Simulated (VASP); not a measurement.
# FeSb2S4 (Berthierite) (Pnma) in VASP: a series of runs, part 2 of 2

VASP 6.6.1. The steps go on from the part before.

**3. Electric field gradients, PBEsol+U, collinear spin, ferromagnetic start**

Contents of INCAR:

```
SYSTEM = FeSb2S4
PREC     = Accurate       ! precision mode
ENCUT    = 500            ! plane-wave cutoff, eV
EDIFF    = 1E-7           ! SCF threshold, eV
ISMEAR   = -1             ! smearing method
SIGMA    = 0.02           ! smearing width, eV
LREAL    = .False.        ! projectors in reciprocal space
LASPH    = .True.         ! aspherical terms in the spheres
NELM     = 150            ! most SCF steps
ALGO     = Fast           ! electronic algorithm
ISIF     = 2              ! what is computed and relaxed
LWAVE    = .False.        ! write WAVECAR
LCHARG   = .False.        ! write CHGCAR
ISPIN    = 2              ! spin polarisation
MAGMOM   = 4 4 4 4 0 0 0 0 0 0 0 0 0 0 0 0 0 0 0 0 0 0 0 0 0 0 0 0 ! initial moments
LORBIT   = 11             ! projections on sites
LMAXMIX  = 4              ! l up to which the mixer works
LDAU     = .True.         ! DFT+U
LDAUTYPE = 2            
LDAUL    = 2 -1 -1        ! shell
LDAUU    = 4 0 0          ! U, eV
LDAUJ    = 0 0 0        
LDAUPRINT= 1            
GGA      = PS             ! functional
LEFG     = .True.
```

Contents of KPOINTS:

```
regular mesh
0
Gamma
  2 6 2
  0 0 0
```

Contents of POSCAR:

```
FeSb2S4
1.0
   11.4010000000      0.0000000000      0.0000000000
    0.0000000000      3.7580000000      0.0000000000
    0.0000000000      0.0000000000     14.1480000000
Fe Sb S
4 8 16
Direct
    0.3166100000      0.2500000000      0.6651600000
    0.6833900000      0.7500000000      0.3348400000
    0.8166100000      0.2500000000      0.8348400000
    0.1833900000      0.7500000000      0.1651600000
    0.1445700000      0.2500000000      0.9370500000
    0.8554300000      0.7500000000      0.0629500000
    0.6445700000      0.2500000000      0.5629500000
    0.3554300000      0.7500000000      0.4370500000
    0.0387600000      0.7500000000      0.6144900000
    0.9612400000      0.2500000000      0.3855100000
    0.5387600000      0.7500000000      0.8855100000
    0.4612400000      0.2500000000      0.1144900000
    0.1955000000      0.7500000000      0.7298000000
    0.8045000000      0.2500000000      0.2702000000
    0.6955000000      0.7500000000      0.7702000000
    0.3045000000      0.2500000000      0.2298000000
    0.4220000000      0.2500000000      0.8158000000
    0.5780000000      0.7500000000      0.1842000000
    0.9220000000      0.2500000000      0.6842000000
    0.0780000000      0.7500000000      0.3158000000
    0.2236000000      0.2500000000      0.5055000000
    0.7764000000      0.7500000000      0.4945000000
    0.7236000000      0.2500000000      0.9945000000
    0.2764000000      0.7500000000      0.0055000000
    0.4506000000      0.7500000000      0.5954000000
    0.5494000000      0.2500000000      0.4046000000
    0.9506000000      0.7500000000      0.9046000000
    0.0494000000      0.2500000000      0.0954000000
```

Potentials or basis: VASP PAW PBE potentials, release 64 (Fe, Sb, S).

Command:

```
> cat potpaw_PBE.64/Fe/POTCAR potpaw_PBE.64/Sb/POTCAR potpaw_PBE.64/S/POTCAR > POTCAR
> mpirun -np 1 vasp_std > vasp.out
```

OUTCAR:

```text
SYSTEM = FeSb2S4
   PREC = Accurate
   ENCUT = 500
   EDIFF = 1E-7
   ISMEAR = -1
   LREAL = .False.
   LASPH = .True.
   NELM = 150
   ISIF = 2
   ISPIN = 2
   LORBIT = 11
   GGA = PS

 ion  position               nearest neighbor table
   1  0.317  0.250  0.665-  17 2.45  21 2.50  13 2.50  13 2.50  25 2.62  25 2.62
   2  0.683  0.750  0.335-  18 2.45  22 2.50  14 2.50  14 2.50  26 2.62  26 2.62
   3  0.817  0.250  0.835-  19 2.45  23 2.50  15 2.50  15 2.50  27 2.62  27 2.62
   4  0.183  0.750  0.165-  20 2.45  24 2.50  16 2.50  16 2.50  28 2.62  28 2.62
   5  0.145  0.250  0.937-  28 2.49  24 2.59  24 2.59  27 2.94  27 2.94
   6  0.855  0.750  0.063-  27 2.49  23 2.59  23 2.59  28 2.94  28 2.94
   7  0.645  0.250  0.563-  26 2.49  22 2.59  22 2.59  25 2.94  25 2.94
   8  0.355  0.750  0.437-  25 2.49  21 2.59  21 2.59  26 2.94  26 2.94
   9  0.039  0.750  0.614-  13 2.42  19 2.51  19 2.51  21 3.22  21 3.22
  10  0.961  0.250  0.386-  14 2.42  20 2.51  20 2.51  22 3.22  22 3.22
  11  0.539  0.750  0.886-  15 2.42  17 2.51  17 2.51  23 3.22  23 3.22
  12  0.461  0.250  0.114-  16 2.42  18 2.51  18 2.51  24 3.22  24 3.22
  13  0.196  0.750  0.730-   9 2.42   1 2.50   1 2.50
  14  0.804  0.250  0.270-  10 2.42   2 2.50   2 2.50
  15  0.696  0.750  0.770-  11 2.42   3 2.50   3 2.50
  16  0.304  0.250  0.230-  12 2.42   4 2.50   4 2.50
  17  0.422  0.250  0.816-   1 2.45  11 2.51  11 2.51
  18  0.578  0.750  0.184-   2 2.45  12 2.51  12 2.51
  19  0.922  0.250  0.684-   3 2.45   9 2.51   9 2.51
  20  0.078  0.750  0.316-   4 2.45  10 2.51  10 2.51
  21  0.224  0.250  0.505-   1 2.50   8 2.59   8 2.59   9 3.22   9 3.22
  22  0.776  0.750  0.495-   2 2.50   7 2.59   7 2.59  10 3.22  10 3.22
  23  0.724  0.250  0.995-   3 2.50   6 2.59   6 2.59  11 3.22  11 3.22
  24  0.276  0.750  0.005-   4 2.50   5 2.59   5 2.59  12 3.22  12 3.22
  25  0.451  0.750  0.595-   8 2.49   1 2.62   1 2.62   7 2.94   7 2.94
[... 3669 lines left out ...]
   5     105.166    66.915  -172.081       0.222
   6     105.166    66.915  -172.081       0.222
[... 20 lines left out ...]
  27     -42.428   -24.964    67.392       0.259
  28     -42.428   -24.964    67.392       0.259
----------------------------------------------------------------------

           NMR quadrupolar parameters

 Cq : quadrupolar parameter    Cq=e*Q*V_zz/h
 eta: asymmetry parameters     (V_yy - V_xx)/ V_zz
 Q  : nuclear electric quadrupole moment in mb (millibarn)
----------------------------------------------------------------------
 ion       Cq(MHz)       eta       Q (mb)
----------------------------------------------------------------------
   1       0.514       0.028       1.000
   2       0.514       0.028       1.000
   3       0.514       0.028       1.000
   4       0.514       0.028       1.000
   5      -0.416       0.222       1.000
   6      -0.416       0.222       1.000
[... 20 lines left out ...]
  27       0.163       0.259       1.000
  28       0.163       0.259       1.000
----------------------------------------------------------------------

 total charge

# of ion       s       p       d       tot
------------------------------------------
    1        0.321   0.350   6.055   6.726
    2        0.321   0.350   6.055   6.726
    3        0.321   0.350   6.055   6.726
    4        0.321   0.350   6.055   6.726
    5        1.297   0.911   0.071   2.279
    6        1.297   0.911   0.071   2.279
[... 20 lines left out ...]
   27        1.346   2.333   0.000   3.679
   28        1.346   2.333   0.000   3.679
--------------------------------------------------
tot         33.032  46.432  24.791 104.255

 magnetization (x)

# of ion       s       p       d       tot
------------------------------------------
    1        0.028   0.026   3.550   3.605
    2        0.028   0.026   3.550   3.605
    3        0.028   0.026   3.550   3.605
    4        0.028   0.026   3.550   3.605
    5        0.003   0.013   0.001   0.017
    6        0.003   0.013   0.001   0.017
[... 20 lines left out ...]
   27        0.009   0.036   0.000   0.045
   28        0.009   0.036   0.000   0.045
--------------------------------------------------
tot          0.247   0.689  14.212  15.148
```

OSZICAR:

```text
N       E                     dE             d eps       ncg     rms          rms(c)
DAV:   1     0.135225314347E+04    0.13523E+04   -0.62647E+04  6912   0.134E+03
DAV:   2     0.749460161559E+02   -0.12773E+04   -0.12162E+04  7272   0.305E+02
DAV:   3    -0.136853936760E+03   -0.21180E+03   -0.20230E+03  9072   0.131E+02
[... 16 lines left out ...]
RMM:  20    -0.141931503785E+03   -0.92349E-05   -0.25093E-05  9361   0.112E-02    0.797E-03
RMM:  21    -0.141931507108E+03   -0.33229E-05   -0.11198E-05  9409   0.777E-03    0.553E-03
RMM:  22    -0.141931508982E+03   -0.18741E-05   -0.81485E-06  9118   0.723E-03    0.403E-03
RMM:  23    -0.141931509508E+03   -0.52573E-06   -0.17679E-06  7994   0.361E-03    0.173E-03
RMM:  24    -0.141931509731E+03   -0.22373E-06   -0.78030E-07  7047   0.229E-03    0.116E-03
RMM:  25    -0.141931509822E+03   -0.90511E-07   -0.51177E-07  6389   0.171E-03
   1 F= -.14193151E+03 E0= -.14193151E+03  d E =-.611932E-10  mag=    15.9996
```

stdout:

```text
POSCAR found type information on POSCAR FeSbS
 POSCAR found :  3 types and      28 ions
 scaLAPACK will be used
 -----------------------------------------------------------------------------
|                                                                             |
|                                                                             |
|     You have a (more or less) 'large supercell' and for larger cells it     |
|     might be more efficient to use real-space projection operators.         |
|     Therefore, try LREAL= Auto in the INCAR file.                           |
|     Mind: For very accurate calculation, you might also keep the            |
[... 13 lines left out ...]
 POSCAR, INCAR and KPOINTS ok, starting setup
 FFT: planning ... GRIDC
 FFT: planning ... GRID_SOFT
 FFT: planning ... GRID
 WAVECAR not read
 entering main loop
ion   1

ion   2

ion   3
[... 47 lines left out ...]
ion  27

ion  28
```

Run time: 2 h. Hardware: 1 thread of Intel Xeon Platinum 8259CL at 2.50GHz (Skylake/Cascade Lake), shared host; peak memory 1.6 GiB.

What came out:

| Quantity | Value |
| --- | --- |
| Free energy | -141.9315 eV |
| Pressure | -0.3 GPa |
| Largest force | 0.353 eV/Å |
| Band gap on the k mesh | 0.85 eV, indirect (least direct gap 0.99 eV) |
| Net moment | 16.00 μB per cell |
| Site moments | Fe +3.60; Sb +0.02, +0.01; S +0.05, +0.02, +0.03, +0.04 μB |
| Valence electrons inside the program's atomic spheres | Fe 6.73; Sb 2.28, 2.33; S 3.69, 3.68 |

Forces on the atoms (eV/Å):
```
Fe   0.080  0.000 -0.069
Fe  -0.080  0.000  0.069
Fe   0.080  0.000  0.069
Fe  -0.080  0.000 -0.069
Sb  -0.065  0.000 -0.209
Sb   0.065  0.000  0.209
Sb  -0.065  0.000  0.209
Sb   0.065  0.000 -0.209
Sb   0.049  0.000 -0.350
Sb  -0.049  0.000  0.350
Sb   0.049  0.000  0.350
Sb  -0.049  0.000 -0.350
S    0.203  0.000  0.180
S   -0.203  0.000 -0.180
S    0.203  0.000 -0.180
S   -0.203  0.000  0.180
S   -0.198  0.000 -0.145
S    0.198  0.000  0.145
S   -0.198  0.000  0.145
S    0.198  0.000 -0.145
S   -0.124  0.000  0.124
S    0.124  0.000 -0.124
S   -0.124  0.000 -0.124
S    0.124  0.000  0.124
S    0.071  0.000  0.203
S   -0.071  0.000 -0.203
S    0.071  0.000 -0.203
S   -0.071  0.000  0.203
```

Electric field gradients, principal values (V/Å²):
```
 atom       Vxx       Vyy       Vzz
 1 Fe  -103.366  -109.359   212.725
 2 Fe  -103.366  -109.359   212.725
 3 Fe  -103.366  -109.359   212.725
 4 Fe  -103.366  -109.359   212.725
 5 Sb    66.915   105.166  -172.081
 6 Sb    66.915   105.166  -172.081
 7 Sb    66.915   105.166  -172.081
 8 Sb    66.915   105.166  -172.081
 9 Sb    93.990   130.195  -224.184
10 Sb    93.990   130.195  -224.184
11 Sb    93.990   130.195  -224.184
12 Sb    93.990   130.195  -224.184
 13 S   -39.694   -69.448   109.142
 14 S   -39.694   -69.448   109.142
 15 S   -39.694   -69.448   109.142
 16 S   -39.694   -69.448   109.142
 17 S    50.597   100.395  -150.992
 18 S    50.597   100.395  -150.992
 19 S    50.597   100.395  -150.992
 20 S    50.597   100.395  -150.992
 21 S    45.347    52.095   -97.441
 22 S    45.347    52.095   -97.441
 23 S    45.347    52.095   -97.441
 24 S    45.347    52.095   -97.441
 25 S   -24.964   -42.428    67.392
 26 S   -24.964   -42.428    67.392
 27 S   -24.964   -42.428    67.392
 28 S   -24.964   -42.428    67.392
```

Eigenvalues of the final occupation matrices:
```csv
site,spin,trace,eigenvalues
site 1 d,1,4.81,0.94 0.95 0.96 0.98 0.98
site 1 d,2,1.26,0.02 0.03 0.14 0.16 0.90
site 2 d,1,4.81,0.94 0.95 0.96 0.98 0.98
site 2 d,2,1.26,0.02 0.03 0.14 0.16 0.90
site 3 d,1,4.81,0.94 0.95 0.96 0.98 0.98
site 3 d,2,1.26,0.02 0.03 0.14 0.16 0.90
site 4 d,1,4.81,0.94 0.95 0.96 0.98 0.98
site 4 d,2,1.26,0.02 0.03 0.14 0.16 0.90
```

Caveat: the PAW data sets were made with another functional, which shifts forces and pressure a little; spin-orbit coupling is left out, which moves the levels of the heavy elements; only a ferromagnetic start was run, and an antiferromagnetic order may lie lower in energy.
